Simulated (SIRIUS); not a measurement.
## SbAs under changes of volume

One of the cells (26.599 Å³/atom); the others are scaled copies at fixed shape and fractional positions:

```
Sb As
1.0
     2.03271    1.17359    3.71659
    -2.03271    1.17359    3.71659
     0.00000   -2.34718    3.71659
Sb As
1 1
Direct
  0.77090 0.77090 0.77090
  0.22910 0.22910 0.22910
```

The cell is a database's computed one.

```yaml
Program: SIRIUS 7.12.0
Functional: PBEsol
Potentials_or_basis: PseudoDojo 0.4.1 PBEsol standard (scalar relativistic)
Cutoff: 1152 eV
Density_cutoff: 4606 eV
k_mesh: 8 × 8 × 8
Occupations: fermi-dirac, width 0.05 eV
Spin: no spin polarisation
```

```csv
volume (Å³/atom),energy over the lowest point (meV/atom),pressure (GPa),largest force (eV/Å)
25.003,6.91,2.5,0.526
25.535,1.02,1.0,0.379
26.067,0.00,-0.4,0.243
26.599,3.36,-1.6,0.118
27.131,10.66,-2.8,0.003
27.663,21.49,-3.8,0.106
28.194,?,?,?
```

Question: What does the run at 28.194 Å³/atom give?

Answer: Energy over the lowest point 35.48 meV/atom; pressure -4.7 GPa; largest force 0.206 eV/Å.

Worked out: A Birch-Murnaghan fit of order 3 (a polynomial in V^(-2/3)) to the other rows has its minimum at 25.92 Å³/atom with B0 = V·E''(V) = 66 GPa and B' = 4.2 at fixed shape and positions, which overstates the stiffness. It gives 35.47 meV/atom at 28.194 Å³/atom, against the run's 35.48, and -dE/dV = -4.7 GPa, against -4.7.

Energies are extrapolated to zero smearing.

Time and hardware: 7 timed runs behind this (PBEsol single point; inputs of 2 atoms) took 29 to 42 s of wall time each (median 39 s), on 4 threads of AMD EPYC 9R45 (Zen 5). The hosts were shared with other jobs.
